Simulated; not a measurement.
# CdTe (F-43m): notebook, part 2 of 2

Earlier steps stand in the parts before.

## 3. Single point, PBE+D3(BJ), 30.95 Å³/atom (volume scaled by 0.94)

The input, input.yaml:

```yaml
crystal:
  lattice:
    - [0.0, 3.1395734784, 3.1395734784]
    - [3.1395734784, 0.0, 3.1395734784]
    - [3.1395734784, 3.1395734784, 0.0]
  atoms:
    - { symbol: Te, position: [0.75, 0.75, 0.75] }
    - { symbol: Cd, position: [0.0, 0.0, 0.0] }
hamiltonian:
  xc: pbe
  pseudopotentials: { kind: paw }
  dispersion: d3bj
kpoints:
  mp_grid: { grid: [7, 7, 7] }
scf:
  occupations: { method: fermi_dirac, width: 0.05 }
output:
  forces: true
  stress: true
  eigenvalues: true
```

Potentials or basis: built-in PAW.

Launch:

```bash
$ dft run input.yaml --threads 2 --pin off --max-ram 5120MiB --backend cpu --events-out ev --progress --plain --runs-dir out
```

The log of the run:

```text
Warning: RAYON_NUM_THREADS=2 ignored (pool sized by the plan → 2); use --threads N
Engine: dft, aarch64-unknown-linux-gnu
Pseudopotentials: kind: paw
Pseudopotential: Te, paw, valence charge 16, recommended cutoff 420 eV (normal), Te.paw
Pseudopotential: Cd, paw, valence charge 20, recommended cutoff 420 eV (normal), Cd.paw
Functional definition: PBE
  parameter kappa = 0.804
  parameter beta = 0.06672455060314922
  exchange = pbe_x(kappa = kappa, mu = beta*pi^2/3)
  correlation = pbe_c(beta = beta)
Crystal: 2 atoms, lattice volume = 61.893 Å³
Basis set: ecut = 420 eV, 1243 PW (Γ), exchange–correlation on 60×60×60 points (8 copies of the dense FFT grid, shifted against one another)
Bands: 22, of which v1, the nominal top of the filled ones, is band 18 counted from 1 (17 counted from 0)
Symmetry: 24 space group operations
Space group: F-43m (ITA 216), of the structure as read, at distance tolerance 4.0e-5 Å
k-points: 20 of 343 (time reversal used)
Non-local potential: Te, projectors of the file, l = 0: 2, l = 1: 2, l = 2: 2, l = 3: 2
Non-local potential: Cd, projectors of the file, l = 0: 3, l = 1: 2, l = 2: 2, l = 3: 1
PAW form: soft (Blöchl's): semilocal exchange-correlation on the pseudo side does not see the compensation charge
PAW one-centre angular grid: Te, 590 points (default); XC on 64 Gauss nodes
PAW one-centre angular grid: Cd, 590 points (default); XC on 64 Gauss nodes
Initial density: superposition of atomic densities (neutral atoms: chi_scale 0, normalization atom), corrected by the library's trained network
Initial wavefunctions: pseudopotential atomic-orbital guess
Functional: x = pbe(κ = 0.804, μ = 0.2195149727645171), c = pbe(β = 0.06672455060314922)
[... 14 lines left out ...]
E sigma→0 (E₀):  -15235.871163 eV
Entropy (-TS):   -0.000000 eV (-0.000 meV/atom)
Fermi energy:    9.447983 eV
--- Per-component energies (eV) ---
  E_band       = -749.071003
  E_kinetic    = 687.941536
  E_local      = -5209.555702  (includes V_loc(G=0)·N_el)
  E_nonlocal   = -276.835222
  E_hartree    = 2648.440224
  E_xc         = -302.398716
  E_vxc        = -327.667869  (∫ρ·V_xc dr)
  E_paw        = -8745.540273  (= ΣΔE_a)
  E_vpaw       = -919.835532  (= ΣTr[D̂ρ^β])
  E_aug_tail   = -0.000156  (compensation charges beyond the density's cutoff)
  E_ewald      = -4037.159435
  E_disp       = -0.763418  (pairwise vdW)
  E_smearing   = -0.000000  (= −TS)
  E_closure    = -0.000000  (closes the sum)
  Σ components = -15235.871163   (vs F -15235.871163, Δ=0.00e0)
--- Forces (eV/Å), atoms counted from 1 ---
  atom   1  Te     0.00000000    -0.00000000     0.00000000
  atom   2  Cd    -0.00000000     0.00000000     0.00000000
  max |Σ_I F_I| component: 1.16e-16 eV/Å
--- Stress (GPa, compression-positive) ---
        5.823200       0.000000      -0.000000
       -0.000000       5.823200       0.000000
       -0.000000       0.000000       5.823200
  P = ⅓ Tr σ = 5.8232 GPa (58.232 kbar)
--- Band table (eV; the first three rows and the last of 20) ---
  k-point 0: bands = ["-93.5007", "-54.5649", "-54.5649", "-54.5649", "-27.3707", "-27.3707", "-27.3707", "-27.3586", "-27.3586", "-2.8804", "0.2319", "0.2319", "0.2319", "0.5705", "0.5705", "8.8865", "8.8865", "8.8865", "9.9504", "13.4262", "13.4262", "13.4262"]
  k-point 1: bands = ["-93.5007", "-54.5649", "-54.5649", "-54.5649", "-27.3707", "-27.3706", "-27.3706", "-27.3585", "-27.3585", "-2.7877", "0.2505", "0.2505", "0.2975", "0.5688", "0.5688", "7.3495", "8.6738", "8.6738", "10.8834", "13.5347", "13.7287", "13.7287"]
  k-point 2: bands = ["-93.5007", "-54.5650", "-54.5649", "-54.5649", "-27.3708", "-27.3704", "-27.3704", "-27.3584", "-27.3584", "-2.5779", "0.2877", "0.2877", "0.5371", "0.5708", "0.5708", "5.4544", "8.2718", "8.2718", "10.9925", "14.0849", "14.0849", "14.8488"]
  k-point 19: bands = ["-93.5007", "-54.5650", "-54.5650", "-54.5649", "-27.3709", "-27.3705", "-27.3699", "-27.3585", "-27.3581", "-2.2526", "0.3788", "0.4001", "0.5282", "0.5717", "1.2630", "4.2367", "5.9308", "6.7266", "12.6394", "13.8433", "14.9215", "15.6579"]
```

It took 1.5 s on 2 threads of Arm Neoverse V1, shared host; peak memory 0.33 GiB.

Results:

```
Free energy            : -15235.8712 eV
Pressure               : 5.8 GPa
Band gap on the k mesh : 1.06 eV, direct
```

Caveat: odd divisions of the mesh miss points on the zone boundary, where band edges often lie, so the gap on the mesh can be too wide; spin-orbit coupling is left out, which moves the levels of the heavy elements.

## 4. Single point, PBE+D3(BJ), 31.60 Å³/atom (volume scaled by 0.96)

input.yaml: that of step 3 with these lines changed.

```diff
@@ -2,5 +2,5 @@
   lattice:
-    - [0.0, 3.1395734784, 3.1395734784]
-    - [3.1395734784, 0.0, 3.1395734784]
-    - [3.1395734784, 3.1395734784, 0.0]
+    - [0.0, 3.1616838793, 3.1616838793]
+    - [3.1616838793, 0.0, 3.1616838793]
+    - [3.1616838793, 3.1616838793, 0.0]
   atoms:
```

Launch:

```bash
$ dft run input.yaml --threads 2 --pin off --max-ram 5120MiB --backend cpu --events-out ev --progress --plain --runs-dir out
```

Wall time 2 s (2 threads of Arm Neoverse V1, shared host); peak memory 0.33 GiB.

It converged, with:

```yaml
Free_energy: -15235.9135 eV
Pressure: 4.5 GPa
Band_gap_on_the_k_mesh: 1.00 eV, direct
```

Caveat: odd divisions of the mesh miss points on the zone boundary, where band edges often lie, so the gap on the mesh can be too wide; spin-orbit coupling is left out, which moves the levels of the heavy elements.

## 5. Single point, PBE+D3(BJ), 32.26 Å³/atom (volume scaled by 0.98)

input.yaml: that of step 4 with these lines changed.

```diff
@@ -2,5 +2,5 @@
   lattice:
-    - [0.0, 3.1616838793, 3.1616838793]
-    - [3.1616838793, 0.0, 3.1616838793]
-    - [3.1616838793, 3.1616838793, 0.0]
+    - [0.0, 3.1834892848, 3.1834892848]
+    - [3.1834892848, 0.0, 3.1834892848]
+    - [3.1834892848, 3.1834892848, 0.0]
   atoms:
```

Launch:

```bash
$ dft run input.yaml --threads 2 --pin off --max-ram 5120MiB --backend cpu --events-out ev --progress --plain --runs-dir out
```

Wall time 1.5 s (2 threads of Arm Neoverse V1, shared host); peak memory 0.33 GiB.

The run converged. Its results:

| Quantity | Value |
| --- | --- |
| Free energy | -15235.9454 eV |
| Pressure | 3.3 GPa |
| Band gap on the k mesh | 0.93 eV, direct |

Caveat: odd divisions of the mesh miss points on the zone boundary, where band edges often lie, so the gap on the mesh can be too wide; spin-orbit coupling is left out, which moves the levels of the heavy elements.

## 6. Single point, PBE+D3(BJ), 32.92 Å³/atom

input.yaml: that of step 5 with these lines changed.

```diff
@@ -2,5 +2,5 @@
   lattice:
-    - [0.0, 3.1834892848, 3.1834892848]
-    - [3.1834892848, 0.0, 3.1834892848]
-    - [3.1834892848, 3.1834892848, 0.0]
+    - [0.0, 3.205, 3.205]
+    - [3.205, 0.0, 3.205]
+    - [3.205, 3.205, 0.0]
   atoms:
@@ -20 +20,5 @@
   eigenvalues: true
+  write_density: true
+  write_potential: true
+  elf: true
+  volumetric_format: npy
```

Potentials or basis: built-in PAW.

Launch:

```bash
$ dft run input.yaml --threads 2 --pin off --max-ram 5120MiB --backend cpu --events-out ev --progress --plain --runs-dir out
```

Wall time 2 s (2 threads of Arm Neoverse V1, shared host); peak memory 0.34 GiB.

Results (log left out):

```yaml
Free_energy: -15235.9681 eV
Pressure: 2.2 GPa
Band_gap_on_the_k_mesh: 0.87 eV, direct
```

Caveat: odd divisions of the mesh miss points on the zone boundary, where band edges often lie, so the gap on the mesh can be too wide; spin-orbit coupling is left out, which moves the levels of the heavy elements.

## 7. Single point, PBE+D3(BJ), 33.58 Å³/atom (volume scaled by 1.02)

input.yaml: that of step 6 with these lines changed.

```diff
@@ -2,5 +2,5 @@
   lattice:
-    - [0.0, 3.205, 3.205]
-    - [3.205, 0.0, 3.205]
-    - [3.205, 3.205, 0.0]
+    - [0.0, 3.2262257841, 3.2262257841]
+    - [3.2262257841, 0.0, 3.2262257841]
+    - [3.2262257841, 3.2262257841, 0.0]
   atoms:
```

Launch:

```bash
$ dft run input.yaml --threads 2 --pin off --max-ram 5120MiB --backend cpu --events-out ev --progress --plain --runs-dir out
```

It took 2.1 s on 2 threads of Arm Neoverse V1, shared host; peak memory 0.34 GiB.

It converged, with:

```
Free energy            : -15235.9824 eV
Pressure               : 1.3 GPa
Band gap on the k mesh : 0.81 eV, direct
```

Caveat: odd divisions of the mesh miss points on the zone boundary, where band edges often lie, so the gap on the mesh can be too wide; spin-orbit coupling is left out, which moves the levels of the heavy elements.

## 8. Single point, PBE+D3(BJ), 34.24 Å³/atom (volume scaled by 1.04)

The input, input.yaml:

```yaml
crystal:
  lattice:
    - [0.0, 3.2471758892, 3.2471758892]
    - [3.2471758892, 0.0, 3.2471758892]
    - [3.2471758892, 3.2471758892, 0.0]
  atoms:
    - { symbol: Te, position: [0.75, 0.75, 0.75] }
    - { symbol: Cd, position: [0.0, 0.0, 0.0] }
hamiltonian:
  xc: pbe
  pseudopotentials: { kind: paw }
  dispersion: d3bj
kpoints:
  mp_grid: { grid: [7, 7, 7] }
scf:
  occupations: { method: fermi_dirac, width: 0.05 }
output:
  forces: true
  stress: true
  eigenvalues: true
```

Launch:

```bash
$ dft run input.yaml --threads 2 --pin off --max-ram 5120MiB --backend cpu --events-out ev --progress --plain --runs-dir out
```

It took 1.6 s on 2 threads of Arm Neoverse V1, shared host; peak memory 0.34 GiB.

The run converged. Its results:

- Free energy: -15235.9893 eV
- Pressure: 0.4 GPa
- Band gap on the k mesh: 0.75 eV, direct

Caveat: odd divisions of the mesh miss points on the zone boundary, where band edges often lie, so the gap on the mesh can be too wide; spin-orbit coupling is left out, which moves the levels of the heavy elements.

## 9. Single point, PBE+D3(BJ), 34.90 Å³/atom (volume scaled by 1.06)

input.yaml: that of step 8 with these lines changed.

```diff
@@ -2,5 +2,5 @@
   lattice:
-    - [0.0, 3.2471758892, 3.2471758892]
-    - [3.2471758892, 0.0, 3.2471758892]
-    - [3.2471758892, 3.2471758892, 0.0]
+    - [0.0, 3.2678590959, 3.2678590959]
+    - [3.2678590959, 0.0, 3.2678590959]
+    - [3.2678590959, 3.2678590959, 0.0]
   atoms:
```

Potentials or basis: built-in PAW.

Launch:

```bash
$ dft run input.yaml --threads 2 --pin off --max-ram 5120MiB --backend cpu --events-out ev --progress --plain --runs-dir out
```

It took 1.7 s on 2 threads of Arm Neoverse V1, shared host; peak memory 0.34 GiB.

The run converged. Its results:

```
Free energy            : -15235.9897 eV
Pressure               : -0.3 GPa
Band gap on the k mesh : 0.70 eV, direct
```

Caveat: odd divisions of the mesh miss points on the zone boundary, where band edges often lie, so the gap on the mesh can be too wide; spin-orbit coupling is left out, which moves the levels of the heavy elements.

## 10. Equation of state, PBE+D3(BJ)

Potentials or basis: built-in PAW.

This step only gathers the single runs of the series.

What came out:

```
Equilibrium volume                      : 34.60 Å³/atom
Bulk modulus                            : 40 GPa
Pressure derivative of the bulk modulus : 4.8
```

Energy against volume, from the lowest point:
```csv
volume (Å³/atom),energy (meV/atom)
30.947,59.25
31.605,38.10
32.263,22.13
32.922,10.80
33.580,3.61
34.239,0.16
34.897,0.00
```

The run has no spin-orbit coupling, so splittings on Te are missing.

## 11. Comparison with measurements

Step 2. A measured gap of CdTe is 1.607 eV (0 K; a printed reference work, data compilation); the calculated 0.33 eV misses it by -1.28 eV. So large a miss can be the level of theory's own, or it may mean another phase, state or a wrong row. The value is that of LDA, without temperature or zero-point motion. Semilocal functionals fall short of measured gaps as a rule.

Step 10. Measured bulk modulus of CdTe: 42 GPa (powder; quoted in “Multiscale insight into the Cd1-xZnxTe vibrational-mechanical properties -- High-pressure experiments and ab initio calculations”, 2023, arxiv:2306.14539). This calculation gives 40 GPa (-4.9 %). The fit is for a static lattice scaled at fixed shape and fixed fractional positions.
